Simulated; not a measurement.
A plane-wave DFT run (scalar-relativistic PAW potentials unless the input names others): input and command.

```yaml
crystal:
  lattice:
    - [3.56, 0.0, 0.0]
    - [0.0, 3.56, 0.0]
    - [0.0, 0.0, 3.56]
  atoms:
    - { symbol: "Y", position: [0.0, 0.0, 0.0] }
    - { symbol: Zn, position: [0.5, 0.5, 0.5] }
basis:
  ecutwfc: "20 eV"
kpoints:
  mp_grid: { grid: [12, 12, 12] }
hamiltonian:
  xc: pbe
scf:
  occupations: { method: gaussian, width: 0.1 }
  max_iter: 60
output:
  forces: true
  eigenvalues: true
  stress: true
```

```bash
dft run input.yaml --threads 1 --pin off --max-ram 2560MiB --backend cpu --events-out ev --progress --plain --runs-dir out
```

Question: What is wrong with this input?

Answer: The program refuses it, because of a cutoff far too low (basis.ecutwfc: 420 → "20 eV"). With the sound run's settings it is accepted.

Abridged log:
```
Error: inconsistent input (basis.ecutwfc, kpoints): the smallest per-k basis holds n_pw = 7 plane waves (k-point 0, counted from 0 among those solved) but the deck needs at least 13 band(s) per channel, and no run solves more bands than the smallest per-k basis has plane waves; raise basis.ecutwfc until the smallest per-k basis, which caps the automatic band count, holds at least 13 plane waves
```